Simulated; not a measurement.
## TiIN: reading a single point

```
N Ti I
1.0
     3.91631    0.00000    0.00000
     0.00000    3.49298    0.00000
     0.00000    0.00000    8.89889
N Ti I
2 2 2
Direct
  0.00000 0.00000 0.97000
  0.50000 0.50000 0.03000
  0.00000 0.50000 0.08000
  0.50000 0.00000 0.92000
  0.00000 0.00000 0.31500
  0.50000 0.50000 0.68500
```

Single point with PBE, no spin polarisation. Cutoff 420 eV, PAW datasets, 7×7×3 Γ-centred k mesh, fermi-dirac filling (width 0.1 eV).

Task: Where is the largest force?

Result: The largest is on I5 (and as large on other atoms): 1.00 eV/Å, components (0.00, 0.00, 1.00). It makes 140° with the line to a nearest neighbour, Ti3 at 2.72 Å, pointing away from it.

Task: Which orbitals make up the band edges?

Result: Within 0.7 eV of the edges, the states project mainly on I p (74 %) and N p (13 %) below the gap and on Ti d (83 %) above it.

Task: Metal or insulator? Give the gap.

Result: The gap is 0.06 eV, direct at the points sampled. A semilocal functional usually gives too small a gap.

Task: What do density and ELF say about some of the short contacts?

Result: N–Ti at 2.00 Å: least valence density 0.71 e/Å³ and ELF 0.29 there. I–Ti at 2.72 Å: least valence density 0.34 e/Å³ and ELF 0.27 there. I–N at 3.07 Å: least valence density 0.20 e/Å³ and ELF 0.18 there, a closed-shell (ionic or weak) contact. Both are smooth PAW fields, read partly inside the augmentation spheres.

Task: What does the stress say?

Result: The pressure is 5.9 GPa (compression positive), so with the atoms held at these fractions the cell would first expand; the forces are large, so a full relaxation may end otherwise. The principal stresses 3.0, 6.9, 8.0 GPa differ, so its shape would change too.

Origin: a database entry at a rescaled volume. Caveats: no spin-orbit coupling, which can shift this gap by tenths of an eV; the gap is not wide against the smearing.

The run behind this (6 atoms in its input) took 66 s on one thread (processor not recorded). The program was a development build.
